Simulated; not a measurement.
Strain response of ZnS

Level of theory: DFT r2SCAN, scalar-relativistic, plane waves, PAW. Settings: 500 eV cutoff, 6×6×4 k-mesh, Gaussian smearing of 0.02 eV, no spin polarisation.

Reference structure (relaxed):

```yaml
crystal:
  lattice:
    - [3.80652, 0.00000, 0.00000]
    - [-1.90326, 3.29654, 0.00000]
    - [0.00000, 0.00000, 6.24480]
  atoms:
    - { symbol: Zn, position: [0.33333, 0.66667, 0.00034] }
    - { symbol: Zn, position: [0.66667, 0.33333, 0.50034] }
    - { symbol: S, position: [0.33333, 0.66667, 0.37466] }
    - { symbol: S, position: [0.66667, 0.33333, 0.87466] }
```

Deformation: all cell vectors scaled alike, the atoms relaxed, all within the symmetry that the strain leaves. Energies are extrapolated to zero smearing. Stress is positive in compression, on the Cartesian axes of the cell above. Gaps are generalised Kohn–Sham gaps over the whole zone.

Strains computed: -3.0, -2.0, -1.0, +1.0, +2.0, +3.0 %.

Problem. At which strain does the energy stand 16.2 meV/atom over the relaxed crystal with σxx = -4.05, σyy = -4.05, σzz = -4.17 GPa?

Solution. +2.0 %. The gap there is 2.50 eV against 2.78 unstrained.

Time and hardware: 14 of the runs behind this (inputs of 4 atoms) took 10 to 27 s of wall time each (median 18 s), on one thread of Arm Neoverse V1 or Intel Xeon Platinum 8259CL (Skylake/Cascade Lake). The hosts were shared, so the times are rough. The program was a development build.
